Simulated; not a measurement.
SiP₂O₇ — 17O NMR of the central transition

Cell: a structure deposited in the COD, taken as it stands.

Space group P2_1/c (No. 14); a = 4.3042, b = 7.1505, c = 6.2987 Å, β = 103.80°.

```
site  Wyckoff  site symmetry       x       y       z
  Si       2b             -1  0.5000  0.5000  0.5000
   P       4e              1  0.8871  0.6117  0.1829
  O7       4e              1  0.6495  0.4887  0.2626
 O11       4e              1  0.7359  0.7930  0.0911
 O15       4e              1  0.1901  0.6434  0.3610
 O19       2c             -1  0.0000  0.5000  0.0000
```

One atom of each set is listed.

Method: Kohn–Sham DFT, PBE, plane waves and PAW, scalar-relativistic, 420 eV cutoff, Γ-centred 6×3×4 k-points, Fermi–Dirac smearing 0.02 eV.

17O has I = 5/2 and Q = -25.58 mb (Pyykkö 2018); at 18.8 T its Larmor frequency is ν₀ = 108.6 MHz. Only the quadrupole interaction is simulated: positions count from each site's isotropic chemical shift, and J coupling is left out, as are shift anisotropy and dipolar coupling, which fast spinning averages.

Simulated pattern of one O site (fast magic-angle spinning, Gaussian broadening 0.4 kHz):

offset (kHz), height and a bar:
```
   -15.24          0 
   -14.62          3 #
   -14.01          5 ##
   -13.40          5 ##
   -12.79          5 ##
   -12.18          6 ##
   -11.57          6 ##
   -10.96          6 ##
   -10.35          6 ##
    -9.73         12 ####
    -9.12         73 ######################
    -8.51         59 ##################
    -7.90         44 #############
    -7.29         40 ############
    -6.68         37 ###########
    -6.07         37 ###########
    -5.45         37 ###########
    -4.84         39 ############
    -4.23         42 #############
    -3.62         48 ##############
    -3.01         62 ###################
    -2.40        100 ##############################
    -1.79         33 ##########
    -1.17          0
```

(1) Which |C_Q| and η does the pattern imply?

Answers

(1) The pattern spans 12.8 kHz before broadening and its centre of gravity is at -5.89 kHz, which fixes P_Q; the places of the horns and steps fix η. That gives P_Q = 10.3 MHz, |C_Q| = 10.3 MHz and η = 0.05, the values that the calculation gives site O19 (2 P at 1.57 Å, angle 180°). The other sites have |C_Q| = 7.54, 8.42, 7.68 MHz. The sign of C_Q can't be read from the pattern.

At O19 V_zz points along the line of its two bonds (within 3°).

At this cell the PBE pressure is 8 GPa, so with PBE the cell would grow if it were relaxed. The largest force is 0.4 eV/Å, so the atoms aren't at the calculated equilibrium and relaxing them would move these values.

Cost: the run behind this (20 atoms in its input) took 23 s of wall time on one thread of Intel Xeon 6975P-C (Granite Rapids). Launch command: `dft run input.yaml --threads 1 --pin off --max-ram 3072MiB --backend cpu --events-out ev --progress --plain --runs-dir out`. The host was shared, and the program was a development build.
